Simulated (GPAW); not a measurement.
Wanted: an ASE script for a GPAW 26.7.0 run.

| Item | Value |
| --- | --- |
| Task | band structure |
| Functional | r2SCAN |
| Potentials or basis | GPAW PAW data sets (gpaw-data 1.2.1) |
| Cutoff | 600 eV |
| Basis | pw |
| k mesh | 6 × 6 × 6 |
| Occupations | fermi-dirac, width 0.05 eV |
| Spin | spin-orbit coupling, no magnetisation |
| Maxiter | 150 |
| Band path | GXWKGLUWLK,UX |
| Band points | 60 |
| spin axis theta (degrees) | 90 |
| spin axis phi (degrees) | 0 |
| Soc after scf | second variation without the xc potential |

The structure of AlAs lies in POSCAR:

```
AlAs
1.0
    0.0000000000      2.8304000000      2.8304000000
    2.8304000000      0.0000000000      2.8304000000
    2.8304000000      2.8304000000      0.0000000000
As Al
1 1
Direct
    0.7500000000      0.7500000000      0.7500000000
    0.0000000000      0.0000000000      0.0000000000
```

The input as run:

run.py

```python
import numpy as np
from ase.dft.bandgap import bandgap
from ase.io import read, write
from ase.units import GPa
from gpaw import GPAW, PW
from gpaw.spinorbit import soc_eigenstates

atoms = read('POSCAR')

calc = GPAW(mode=PW(600),
            xc='MGGA_X_R2SCAN+MGGA_C_R2SCAN',
            kpts={'size': (6, 6, 6), 'gamma': True},
            occupations={'name': 'fermi-dirac', 'width': 0.05},
            nbands=11,
            convergence={'density': 1e-05, 'energy': 1e-05},
            maxiter=150,
            txt='gpaw.txt')
atoms.calc = calc
energy = atoms.get_potential_energy()
forces = atoms.get_forces()
stress = atoms.get_stress()
calc.write('gs.gpw')
write('result.traj', atoms)
print(f'Energy: {energy:.6f} eV')
print('Forces (eV/A):')
print(forces.round(4))
print('Stress (GPa):', (stress / GPa).round(3))
print('Fermi level:', round(calc.get_fermi_level(), 4), 'eV')
print(f'Gap: {bandgap(calc)[0]:.4f} eV, direct: {bandgap(calc, direct=True)[0]:.4f} eV')

path = atoms.cell.bandpath('GXWKGLUWLK,UX', npoints=60, eps=1e-4)
bs_calc = calc.fixed_density(kpts=path, symmetry='off', nbands=21,
                             convergence={'bands': 'CBM+6.0', 'eigenstates': 1e-6}, txt='bands.txt')
bs = bs_calc.band_structure()
bs.write('bs.json')
print(f'Gap on the path: {bandgap(bs_calc)[0]:.4f} eV')

soc = soc_eigenstates(bs_calc, theta=90, phi=0, ignore_xc_potential=True)
np.savetxt('soc_bands.dat', soc.eigenvalues(), fmt='%.4f')
mesh = soc_eigenstates('gs.gpw', theta=90, phi=0, ignore_xc_potential=True)
np.savetxt('soc_mesh.dat', mesh.eigenvalues(), fmt='%.4f')
print('Fermi level with spin-orbit coupling:', round(mesh.fermi_level, 4), 'eV')
```

Potentials or basis: GPAW PAW data sets (gpaw-data 1.2.1), pw.

Launch:

```sh
$ OMP_NUM_THREADS=1 python run.py
```

It gave:

```yaml
Pressure: 1.0 GPa
Band_gap_on_the_k_mesh: 1.70 eV, indirect (least direct gap 2.62 eV)
Band_gap_along_the_path: 1.70 eV, indirect (least direct gap 2.62 eV)
```

Caveat: spin-orbit coupling was added after a scalar SCF, so levels and gaps hold it while energy, forces, pressure and moments don't; this program's spin-orbit splittings come out too wide for heavy elements; the PAW data sets were made with another functional, which shifts forces and pressure a little.

It took 51 s on 1 thread of Arm Neoverse V2 (shared host), peak memory 0.28 GiB.
